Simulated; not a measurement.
CoH:

```
Co H
1.0
     0.00000    1.84296    1.84296
     1.84296    0.00000    1.84296
     1.84296    1.84296    0.00000
Co H
1 1
Direct
  0.00000 0.00000 0.00000
  0.50000 0.50000 0.50000
```

The cell comes from a database or a generator and needn't be the stable form of this composition.

```yaml
Program: an electronic-structure code
Task: single point
Functional: PBE
Potentials_or_basis: built-in PAW
Cutoff: "420 eV (not typed: the program's choice for these potentials)"
k_mesh: 12 × 12 × 12
Occupations: fermi-dirac, width 0.05 eV
Spin: collinear spin, ferromagnetic start
Starting_moments: "[2.0, 0.0] μB"
```

On this cell: pressure 2.7 GPa; largest force zero by symmetry; net moment 1.17 μB per cell; site moments Co +1.16; H -0.02 μB; band gap on the k mesh none (metal or under the smearing width).

The same run follows on a disturbed copy (atoms moved at random, drawn with an rms of 0.05 Å):

```
CELL_PARAMETERS angstrom
0.00000 1.84296 1.84296
1.84296 0.00000 1.84296
1.84296 1.84296 0.00000
ATOMIC_POSITIONS crystal
Co 0.01311 0.99028 0.98478
H 0.50611 0.50795 0.50330
```

Task: What changes?

Result: The energy (extrapolated to zero smearing) moves by +2.3 meV/atom; pressure 3.0 GPa; largest force 0.129 eV/Å; net moment 1.17 μB per cell; site moments Co +1.14; H -0.02 μB; band gap on the k mesh none (metal or under the smearing width).

Forces on the atoms (eV/Å):
```
Co   0.120  0.036  0.033
H   -0.120 -0.036 -0.033
```

Stress tensor (GPa, compression positive):
```
 3.53 -0.03 -0.03
-0.03  2.79 -0.01
-0.03 -0.01  2.78
```

Run times: of two timed runs behind this (PBE single point; inputs of 2 atoms), the shorter took 1.4 s of wall time and the longer 20 s, on 2 threads of Arm Neoverse V2. Launch command: `dft run input.yaml --threads 2 --pin off --max-ram 5120MiB --backend cpu --events-out ev --progress --plain --runs-dir out`. The hosts were shared with other jobs. The program was a development build.
